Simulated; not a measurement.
CsH: the effect of functional

The system is CsH.

```
CELL_PARAMETERS angstrom
0.00000 3.16660 3.16660
3.16660 0.00000 3.16660
3.16660 3.16660 0.00000
ATOMIC_POSITIONS crystal
Cs 0.00000 0.00000 0.00000
H 0.50000 0.50000 0.50000
```

The cell isn't the ideal one: volume scaled by 0.98.

Alike in all runs:

| Item | Value |
| --- | --- |
| Program | unnamed code |
| Task | single point |
| Potentials or basis | built-in PAW |
| k mesh | 7 × 7 × 7 |
| Occupations | fermi-dirac, width 0.05 eV |
| Spin | no spin polarisation |

| functional | cutoff | gap on the mesh (eV) | pressure (GPa) |
| --- | --- | --- | --- |
| LDA | 420 eV (not typed: the program's choice for these potentials) | 2.21 | -1.1 |
| PBEsol | 420 eV (not typed: the program's choice for these potentials) | 2.39 | -0.4 |
| r2SCAN | 500 eV (not typed: the program's choice for these potentials) | ? | ? |

Q: What does the run with functional r2SCAN give?

A: gap on the mesh 2.89 eV; pressure 0.2 GPa.

Caveats: odd divisions of the mesh miss points on the zone boundary, where band edges often lie, so the gap on the mesh can be too wide; spin-orbit coupling is left out, which moves the levels of the heavy elements; the PAW data sets come from PBE, with cores solved anew for the run's functional, which leaves a small shift of forces and pressure.

A k mesh can miss the band edges.

Wall times with 2 atoms in the input: LDA single point, 0.55 s; PBEsol single point, 0.62 s; r2SCAN single point, 2 s. They ran on 2 threads of Arm Neoverse V2. Launch command: `dft run input.yaml --threads 2 --pin off --max-ram 5632MiB --backend cpu --events-out ev --progress --plain --runs-dir out`. This isn't a like-for-like benchmark. The hosts were shared with other jobs. The program was a development build.
